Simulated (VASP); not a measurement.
CrB11N12 (a cell with a defect), 24 atoms in the cell. The cell holds a defect, 24 atoms: a = 7.669 Å, b = 5.112 Å, c = 5.112 Å, α = 60.00°, β = 60.00°, γ = 60.00°. 

```yaml
Program: VASP 6.6.1
Task: single point
Functional: PBEsol
Potentials_or_basis: VASP PAW PBE potentials, release 64 (Cr_pv, B, N)
Cutoff: 450 eV
k_mesh: 3 × 4 × 4
Occupations: gaussian, width 0.03 eV
Spin: collinear spin, ferromagnetic start
Starting_moments: "[1.0, 0.0, 0.0, 0.0, 0.0, 0.0, 0.0, 0.0, 0.0, 0.0, 0.0, 0.0, 0.0, 0.0, 0.0, 0.0, 0.0, 0.0, 0.0, 0.0, 0.0, 0.0, 0.0, 0.0] μB"
Fixed_moment: 1 μB
Hubbard_terms: Cr d U = 5 eV
Dq: 0
Further_INCAR_settings: LREAL = Auto; ALGO = Normal; EDIFF = 1e-05; NBANDS = 74; ISYM = 0
```

Potentials or basis: VASP PAW PBE potentials, release 64 (Cr_pv, B, N).

Command:

```console
$ cat potpaw_PBE.64/Cr_pv/POTCAR potpaw_PBE.64/B/POTCAR potpaw_PBE.64/N/POTCAR > POTCAR
$ mpirun -np 1 vasp_std > vasp.out
```

Hardware: 1 thread of AMD EPYC 9R45 96-Core Processor (Zen 5) (shared host).

Q: Estimate the wall time of this run.

A: Run time: 28 min on 1 thread of AMD EPYC 9R45 96-Core Processor (Zen 5) (shared host), peak memory 0.45 GiB. Counts: scf iterations 38, k points 26.
